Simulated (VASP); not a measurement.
A run of VASP 6.6.1:

File INCAR:

```
  PREC = Accurate
  ENCUT = 520
  EDIFF = 1E-6
  ISMEAR = 0
  SIGMA = 0.1
  LREAL = False
  LASPH = True
  NELM = 80
  ALGO = Fast
  ISIF = 2
  LWAVE = False
  LCHARG = False
  GGA = PE
  NBANDS = 14
```

KPOINTS

```
regular mesh
0
Gamma
  14 14 14
```

Contents of POSCAR:

```
MgAu
1.0
    3.3382509203      0.0000000000      0.0000000000
    0.0000000000      3.3382509203      0.0000000000
    0.0000000000      0.0000000000      3.3382509203
Mg Au
1 1
Direct
    0.5000000000      0.5000000000      0.5000000000
    0.0000000000      0.0000000000      0.0000000000
```

Potentials or basis: VASP PAW PBE potentials, release 64 (Mg, Au).

The run is started by

```bash
$ cat potpaw_PBE.64/Mg/POTCAR potpaw_PBE.64/Au/POTCAR > POTCAR
$ mpirun -np 1 vasp_std > vasp.out
```

Hardware: 1 thread of Intel(R) Xeon(R) Platinum 8375C CPU @ 2.90GHz (Ice Lake) (shared host).

How long does it take, and how much memory?

Run time: 74 s on 1 thread of Intel(R) Xeon(R) Platinum 8375C CPU @ 2.90GHz (Ice Lake) (shared host), peak memory 0.2 GiB. Counts: scf iterations 15, k points 120.
